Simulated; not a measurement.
Crystal: BW.

```
W B
1.0
     1.58091   -4.24112    0.00000
     1.58091    4.24112    0.00000
     0.00000    0.00000    3.09513
W B
2 2
Direct
  0.14461 0.85539 0.25000
  0.85539 0.14461 0.75000
  0.43898 0.56102 0.25000
  0.56102 0.43898 0.75000
```

The cell comes from a database or a generator and needn't be the stable form of this composition.

Base run:

```yaml
Program: an electronic-structure code
Functional: r2SCAN
Potentials_or_basis: built-in PAW
Cutoff: 500 eV
Density_cutoff: 2000 eV
k_mesh: 9 × 9 × 9
Occupations: fermi-dirac, width 0.05 eV
Spin: no spin polarisation
```

Its results: band gap on the k mesh none (metal or under the smearing width); pressure -1.1 GPa; largest force 0.025 eV/Å.

Problem. The run is repeated on the same cell with these changes: functional from r2SCAN to BLYP; cutoff from 500 eV to 420 eV; density cutoff from 2000 eV to 1680 eV. What comes out?

Solution. Band gap on the k mesh none (metal or under the smearing width); pressure 14.6 GPa; largest force 0.129 eV/Å.

Caveats: the PAW data sets come from PBE, with cores solved anew for the run's functional, which leaves a small shift of forces and pressure; the potentials were made for another functional, which shifts forces and pressure (some runs).

Not every run made on this cell is shown here.

Wall-clock times with 4 atoms in the input: BLYP band structure, 7.5 s; r2SCAN band structure, 15 s. They ran on one thread of Intel Xeon at 2.3 GHz. The times give a sense of scale, and aren't a controlled comparison. The hosts were shared with other jobs. The program was a development build.
